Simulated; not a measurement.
Structure: a 4-atom cell of CuI (Cmcm) from a materials database, at its r2SCAN+rVV10 minimum. Space group Cmcm (No. 63), orthorhombic; a = 7.007 Å, b = 7.186 Å, c = 4.322 Å in the conventional setting, 27.21 Å³ an atom. Cu has 2 Cu at 2.47 Å and 3 I at 2.57–2.60 Å; I has 3 Cu at 2.57–2.60 Å.

```cif
data_structure
_symmetry_space_group_name_H-M 'Cmcm'
_symmetry_Int_Tables_number 63
_cell_length_a 7.0075
_cell_length_b 7.1863
_cell_length_c 4.3220
_cell_angle_alpha 90.000
_cell_angle_beta 90.000
_cell_angle_gamma 90.000
_cell_volume 217.65
loop_
_atom_site_label
_atom_site_type_symbol
_atom_site_symmetry_multiplicity
_atom_site_Wyckoff_symbol
_atom_site_fract_x
_atom_site_fract_y
_atom_site_fract_z
_atom_site_occupancy
Cu1 Cu 4 c 0.50000 0.08320 0.75000 1
I1 I 4 c 0.50000 0.72205 0.75000 1
```

3 runs of a PAW code on this cell differ in the functional (and in the settings that go with it). Levels are in eV from each run's valence top; v1 is the last filled band, c1 the first empty one.

Run A, mean stress -2.8 GPa (compression positive):

| point | v4 | v3 | v2 | v1 | c1 | c2 |
| --- | --- | --- | --- | --- | --- | --- |
| Γ | -1.66 | -1.56 | -1.02 | 0.00 | 0.79 | 1.47 |
| Y | -1.90 | -1.07 | -0.82 | -0.30 | 1.34 | 2.57 |
| C₀ | -1.90 | -1.08 | -0.81 | -0.30 | 1.35 | 2.57 |

Run B, mean stress +2.1 GPa (compression positive):

| point | v4 | v3 | v2 | v1 | c1 | c2 |
| --- | --- | --- | --- | --- | --- | --- |
| Γ | -2.13 | -1.65 | -0.94 | 0.00 | 2.89 | 3.26 |
| Y | -2.67 | -1.14 | -0.76 | -0.39 | 3.49 | 4.71 |
| C₀ | -2.67 | -1.15 | -0.76 | -0.39 | 3.49 | 4.72 |

Run C, mean stress +2.2 GPa (compression positive):

| point | v4 | v3 | v2 | v1 | c1 | c2 |
| --- | --- | --- | --- | --- | --- | --- |
| Γ | -2.10 | -1.64 | -0.94 | 0.00 | 2.21 | 2.58 |
| Y | -2.64 | -1.13 | -0.76 | -0.38 | 2.79 | 4.02 |
| C₀ | -2.64 | -1.13 | -0.76 | -0.38 | 2.79 | 4.02 |

Question: Match the runs to LDA, HSE06, PBE0.

Answer: A is LDA, B is PBE0, C is HSE06. In order of the gap: LDA 0.79, HSE06 2.21, PBE0 2.89 eV.

No spin polarisation and no zero-point or thermal motion.

No spin-orbit coupling is included; it can move band edges with weight on the heavy atoms by tenths of an eV.

The stress of a hybrid is loosely converged in these runs.

The meshes of the hybrids are coarse, so their gaps aren't converged to the digits shown.

Run times: 6 timed runs behind this (inputs of 4 atoms) took 7.8 s to 2.2 min of wall time each (median 64 s), on 2 threads of Arm Neoverse V1 or Arm Neoverse V2. For example: LDA single point, 7.8 s; PBE band structure, 11 s; r2SCAN+rVV10 relaxation, 98 s; PBE0 single point, 2.2 min; HSE06 single point, 2.2 min. Launch command: `dft run input.yaml --threads 2 --pin off --max-ram 2211MiB --backend cpu --events-out ev --progress --plain --runs-dir out`. The times give a sense of scale, and aren't a controlled comparison. The hosts were shared with other jobs. The program was a development build.
